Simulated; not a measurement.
Crystal: YC2.

```
Y C
1.0
    -1.83855    1.83855    3.09410
     1.83855   -1.83855    3.09410
     1.83855    1.83855   -3.09410
Y C
1 2
Direct
  0.00000 0.00000 0.00000
  0.60490 0.60490 0.00000
  0.39510 0.39510 0.00000
```

Base run:

- Program: an electronic-structure code
- Functional: PBEsol
- Potentials or basis: built-in PAW
- Cutoff: 420 eV (not typed: the program's choice for these potentials)
- k mesh: 10 × 10 × 10
- Occupations: fermi-dirac, width 0.05 eV
- Spin: no spin polarisation

Its results: band gap on the k mesh none (metal or under the smearing width); pressure -3.6 GPa; largest force 0.152 eV/Å.

Problem. The run is repeated on the same cell with these changes: hubbard terms from none to Y d U = 8 eV; hubbard projectors from none to ortho-atomic (the default). What comes out?

Solution. Band gap on the k mesh none (metal or under the smearing width); pressure 6.2 GPa; largest force 0.517 eV/Å.

Caveats: the PAW data sets come from PBE, with cores solved anew for the run's functional, which leaves a small shift of forces and pressure; U without spin polarisation on a metal has little footing (some runs); the U is typed as a test and isn't derived for this compound (some runs).

Cost: of two timed runs behind this (inputs of 3 atoms), the shorter took 5.3 s of wall time and the longer 6.8 s, on 2 threads of Arm Neoverse V2. Launch command: `dft run input.yaml --threads 2 --pin off --max-ram 5632MiB --backend cpu --events-out ev --progress --plain --runs-dir out`. The hosts were shared, so the times are rough. The program was a development build.
